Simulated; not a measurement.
Wanted: the native input for a run.

| Property | Result |
| --- | --- |
| Task | phonons |
| Functional | PBE |
| Potentials or basis | built-in PAW |
| Cutoff | 420 eV (not typed: the program's choice for these potentials) |
| k mesh | 7 × 7 × 6 |
| Occupations | fermi-dirac, width 0.05 eV |
| Spin | no spin polarisation |

Crystal: NbRu.

```xyz
2
Lattice="3.0000 0.0000 0.0000 0.0000 3.0000 0.0000 0.0000 0.0000 3.3800" Properties=species:S:1:pos:R:3 pbc="T T T"
Ru    1.5000    1.5000    1.6900
Nb    0.0000    0.0000    0.0000
```

One way to write it, as run:

input.yaml

```yaml
crystal:
  lattice:
    - [3.0, 0.0, 0.0]
    - [0.0, 3.0, 0.0]
    - [0.0, 0.0, 3.38]
  atoms:
    - { symbol: Ru, position: [0.5, 0.5, 0.5] }
    - { symbol: Nb, position: [0.0, 0.0, 0.0] }
hamiltonian:
  xc: pbe
  pseudopotentials: { kind: paw }
kpoints:
  mp_grid: { grid: [7, 7, 6] }
scf:
  occupations: { method: fermi_dirac, width: 0.05 }
phonons:
  method: dfpt
```

Potentials or basis: built-in PAW.

Run with:

```bash
$ dft run input.yaml --threads 2 --pin off --max-ram 5632MiB --backend cpu --events-out ev --progress --plain --runs-dir out
```

It gave:

- Band gap on the k mesh: none (metal or under the smearing width)
- Highest phonon frequency at Γ: 169 cm⁻¹

It took 17 s on 2 threads of Intel(R) Xeon(R) Processor @ 2.50GHz (Skylake/Cascade Lake), on a shared host, peak memory 0.46 GiB.
